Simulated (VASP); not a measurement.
CuCl under changes of volume

One of the cells (21.675 Å³/atom); the others are scaled copies at fixed shape and fractional positions:

```
Cu Cl
1.0
     3.93589    0.00000    0.00000
    -1.96795    3.40858    0.00000
     0.00000    0.00000    6.46252
Cu Cl
2 2
Direct
  0.66667 0.33333 0.50000
  0.33333 0.66667 0.00000
  0.66667 0.33333 0.88500
  0.33333 0.66667 0.38500
```

| Item | Value |
| --- | --- |
| Program | VASP 6.6.1 |
| Functional | PBE |
| Potentials or basis | VASP PAW PBE potentials, release 64 (Cu, Cl) |
| Cutoff | 520 eV |
| k mesh | 8 × 8 × 4 |
| Occupations | fermi-dirac, width 0.05 eV |
| Spin | no spin polarisation |

```csv
volume (Å³/atom),energy over the lowest point (meV/atom),pressure (GPa),gap on the mesh (eV),largest force (eV/Å)
19.975,0.00,0.3,0.55,0.103
20.400,?,?,?,?
20.825,3.50,-1.6,0.48,0.064
21.675,15.71,-3.0,0.42,0.031
22.100,24.43,-3.6,0.39,0.017
22.525,34.62,-4.1,0.36,0.004
```

Problem. What does the run at 20.400 Å³/atom give?

Solution. Energy over the lowest point 0.52 meV/atom; pressure -0.8 GPa; gap on the mesh 0.51 eV; largest force 0.083 eV/Å.

Worked out: A Birch-Murnaghan fit of order 3 (a polynomial in V^(-2/3)) to the other rows has its minimum at 20.10 Å³/atom with B0 = V·E''(V) = 48 GPa and B' = 5.1 at fixed shape and positions, which overstates the stiffness. It gives 0.52 meV/atom at 20.400 Å³/atom, against the run's 0.52, and -dE/dV = -0.7 GPa, against -0.8. A straight line through the other rows of the gap, of slope -1.57 eV per unit of ln V (its deformation potential), gives 0.52 eV, against the run's 0.51.

Energies are extrapolated to zero smearing.

Cost: 6 timed runs behind this (PBE equation of state; inputs of 4 atoms) took 73 s to 2.2 min of wall time each (median 2.1 min), on one MPI rank of Intel Xeon Platinum 8375C (Ice Lake). Launch command: `mpirun -np 1 vasp_std > vasp.out`. The hosts were shared, so the times are rough.
